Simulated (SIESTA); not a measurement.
Crystal: AgAu.

```
Au Ag
1.0
     2.93517    0.00000    0.00000
    -1.46758    2.54193    0.00000
     0.00000    0.00000    4.69691
Au Ag
1 1
Direct
  0.66667 0.33333 0.00000
  0.00000 0.00000 0.50000
```

The cell comes from a database or a generator and needn't be the stable form of this composition.

Base run:

```yaml
Program: SIESTA 5.4.2
Functional: PBEsol
Potentials_or_basis: PseudoDojo 0.4 standard (PBEsol files)
Basis: TZDP (energy shift 0.003 Ry; two zetas on semicore shells)
Grid_cutoff: 800 Ry
Energy_shift: 0.003 Ry
k_mesh: 10 × 10 × 6
Occupations: fermi-dirac, width 0.05 eV
Spin: no spin polarisation
```

Its results: band gap on the k mesh none (metal or under the smearing width); pressure -4.3 GPa.

**Question.** The run is repeated on the same cell with these changes: basis from TZDP (energy shift 0.003 Ry; two zetas on semicore shells) to SZ (energy shift 0.003 Ry). What comes out?

**Answer.** Band gap on the k mesh none (metal or under the smearing width); pressure 14.6 GPa.

Caveats: short orbitals over semicore shells can move pressures by several GPa; spin-orbit coupling is left out, which moves the levels of the heavy elements; the basis of atomic orbitals isn't converged, which shifts pressures, moduli and gaps; the basis has no polarisation orbitals (some runs).

Run times: of two timed runs behind this (PBEsol band structure; inputs of 2 atoms), the shorter needed 8.6 s of wall time and the longer 64 s, on one thread of Arm Neoverse V2. Launch command of the longer: `siesta < AgAu.fdf > AgAu.out 2>&1`. The hosts were shared with other jobs.
